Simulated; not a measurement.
# As: the effect of functional

As:

```xyz
1
Lattice="2.7393 0.0000 0.0000 0.0000 2.7393 0.0000 0.0000 0.0000 2.7393" Properties=species:S:1:pos:R:3 pbc="T T T"
As    1.3696    1.3696    1.3696
```

This isn't the form of As at room conditions, which is rhombohedral.

The cell isn't the ideal one: volume scaled by 1.04.

Alike in all runs:

- Program: an electronic-structure code
- Task: single point
- Potentials or basis: all-electron LAPW, scalar-relativistic
- Basis error allowed: 0.001 eV/atom
- k mesh: 10 × 10 × 10
- Occupations: fermi-dirac, width 0.05 eV
- Spin: no spin polarisation

```csv
functional,cutoff,pressure (GPa)
LDA,229 eV (chosen from the basis error),-6.1
PBEsol,228 eV (chosen from the basis error),-4.6
r2SCAN,228 eV (chosen from the basis error),?
```

What does the run with functional r2SCAN give?

Pressure -3.3 GPa.

Wall-clock times: LDA single point, 3.3 s; PBEsol single point, 3.5 s; r2SCAN single point, 4.8 s. They ran on one thread of AMD EPYC 7R43 (Zen 3). Each time covers all that its run computed. The hosts were shared with other jobs. The program was a development build.
